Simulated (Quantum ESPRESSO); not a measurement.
## HgS under changes of volume

One of the cells (25.047 Å³/atom); the others are scaled copies at fixed shape and fractional positions:

```xyz
2
Lattice="0.0000 2.9259 2.9259 2.9259 0.0000 2.9259 2.9259 2.9259 0.0000" Properties=species:S:1:pos:R:3 pbc="T T T"
Hg    0.0000    0.0000    0.0000
S     4.3888    4.3888    4.3888
```

Measurements of this composition are mostly on another form, of space group No. 152.

- Program: Quantum ESPRESSO 7.5
- Functional: N12
- Potentials or basis: PseudoDojo 0.4.1 SR PBE standard
- Cutoff: 898 eV
- Density cutoff: 3592 eV
- k mesh: 8 × 8 × 8
- Occupations: fermi-dirac, width 0.05 eV
- Spin: no spin polarisation

| volume (Å³/atom) | energy over the lowest point (meV/atom) | pressure (GPa) |
| --- | --- | --- |
| 23.544 | 44.75 | 6.7 |
| 24.045 | 26.53 | 5.0 |
| 24.546 | 13.72 | 3.4 |
| 25.047 | 5.24 | 2.0 |
| 25.548 | ? | ? |
| 26.049 | 0.00 | -0.3 |
| 26.550 | 2.39 | -1.3 |

What does the run at 25.548 Å³/atom give?

Energy over the lowest point 0.82 meV/atom; pressure 0.8 GPa.

Worked out: A Birch-Murnaghan fit of order 3 (a polynomial in V^(-2/3)) to the other rows has its minimum at 25.92 Å³/atom with B0 = V·E''(V) = 54 GPa and B' = 5.3. It gives 0.85 meV/atom at 25.548 Å³/atom, against the run's 0.82, and -dE/dV = 0.8 GPa, against 0.8.

Energies are extrapolated to zero smearing.

Caveats: the potentials were made for another functional, which shifts forces and pressure.

Timing: 7 timed runs behind this (N12 single point; inputs of 2 atoms) needed 18 to 28 s of wall time each (median 26 s), on one thread of AMD EPYC 7R32 (Zen 2). Launch command: `OMP_NUM_THREADS=1 pw.x -in pw.in > pw.out`. The hosts were shared with other jobs.
